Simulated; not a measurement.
A run of the program:

input.yaml

```yaml
crystal:
  lattice:
    - [0.0, 2.4385, 2.4385]
    - [2.4385, 0.0, 2.4385]
    - [2.4385, 2.4385, 0.0]
  atoms:
    - { symbol: "Y", position: [0.0, 0.0, 0.0] }
    - { symbol: "N", position: [0.5, 0.5, 0.5] }
kpoints:
  mp_grid: { grid: [9, 9, 9] }
  band_path:
    path:
      - [0.0, 0.0, 0.0]
      - [0.5, 0.0, 0.5]
      - [0.5, 0.25, 0.75]
      - [0.375, 0.375, 0.75]
      - [0.0, 0.0, 0.0]
      - [0.5, 0.5, 0.5]
      - [0.625, 0.25, 0.625]
      - [0.5, 0.25, 0.75]
    npoints: 8
scf:
  occupations: { method: fermi_dirac, width: 0.05 }
hamiltonian:
  xc: pbesol
  pseudopotentials:
    kind: all_electron
    lapw: { basis_error: 0.001 }
    relativity: none
output:
  forces: true
  stress: true
  eigenvalues: true
```

Potentials or basis: all-electron LAPW, non-relativistic.

Run with:

```bash
$ dft run input.yaml --threads 1 --pin off --max-ram 3072MiB --backend cpu --events-out ev --progress --plain --runs-dir out
```

Hardware: 1 thread of Arm Neoverse N1, with other jobs on the host.

Problem. How long does it take, and how much memory?

Solution. Wall time 15 s on 1 thread of Arm Neoverse N1, on a shared host, peak memory 0.26 GiB. Counts: scf iterations 9, plane waves 259, k points 35, bands 22.
